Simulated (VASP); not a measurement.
# Energy difference of two geometries: starting moments all zero

Each of these inputs has this fault, where another one for the same material works. The last column compares the two results.

| Material | Functional | What happens |
|---|---|---|
| TiCo, Pm-3m (no. 221) | LDA | energy difference 21.21 in place of 21.03 meV/atom |
| Ni, Fm-3m (no. 225) | r2SCAN | energy difference 30.20 in place of 18.43 meV/atom |
| AlNi, Pm-3m (no. 221) | PBEsol | little changes: energy difference within 0.5 meV/atom |

The input for TiCo that works:

INCAR:
```
GGA = CA
ISPIN = 2
MAGMOM = 2 1
LORBIT = 11
ISMEAR = -1
SIGMA = 0.03
LWAVE = False
LCHARG = False
ISIF = 2
PREC = Accurate
LASPH = True
LREAL = False
ALGO = Normal
EDIFF = 1E-6
NELM = 200
GGA_COMPAT = False
ENCUT = 360
LMAXMIX = 4
KPAR = 4
```

KPOINTS:
```
Automatic mesh
0
Gamma
  12 12 12
  0 0 0
```

POSCAR.step1:
```
TiCo
1.0
    2.9861109900      0.0000000000      0.0000000000
    0.0000000000      2.9861109900      0.0000000000
    0.0000000000      0.0000000000      2.9861109900
Co Ti
1 1
Direct
    0.5000000000      0.5000000000      0.5000000000
    0.0000000000      0.0000000000      0.0000000000
```

POSCAR.step2:
```
TiCo
1.0
    2.9861109900      0.0000000000      0.0000000000
    0.0000000000      2.9861109900      0.0000000000
    0.0000000000      0.0000000000      3.0309026548
Co Ti
1 1
Direct
    0.5000000000      0.5000000000      0.5000000000
    0.0000000000      0.0000000000      0.0133953500
```

Commands (each step's output is kept before the next begins):
```
cat potpaw_LDA.64/Co/POTCAR potpaw_LDA.64/Ti_sv/POTCAR > POTCAR
cp POSCAR.step1 POSCAR
mpirun -np 4 vasp_std > vasp.out
cp POSCAR.step2 POSCAR
mpirun -np 4 vasp_std > vasp.out
```

Changes against the working input:
```
(all steps)
- MAGMOM = 2 1
+ MAGMOM = 0 0
```

The faulty run was also given a lower NELM, to keep it short.

The working inputs serve as the yardstick here. Their own meshes and cutoffs needn't be converged.

Timing: 9 timed runs behind this took 16 s to 33 min of wall time each (median 33 s), on 4 to 8 MPI ranks of various Intel Xeon processors. For example: PBEsol relaxation (2 atoms), 9.1 min on 4 MPI ranks; LDA relaxation (2 atoms), 25 min on 4 MPI ranks; r2SCAN relaxation, 33 min on 8 MPI ranks. Each time covers all that its run computed. The hosts were shared, so the times are rough.
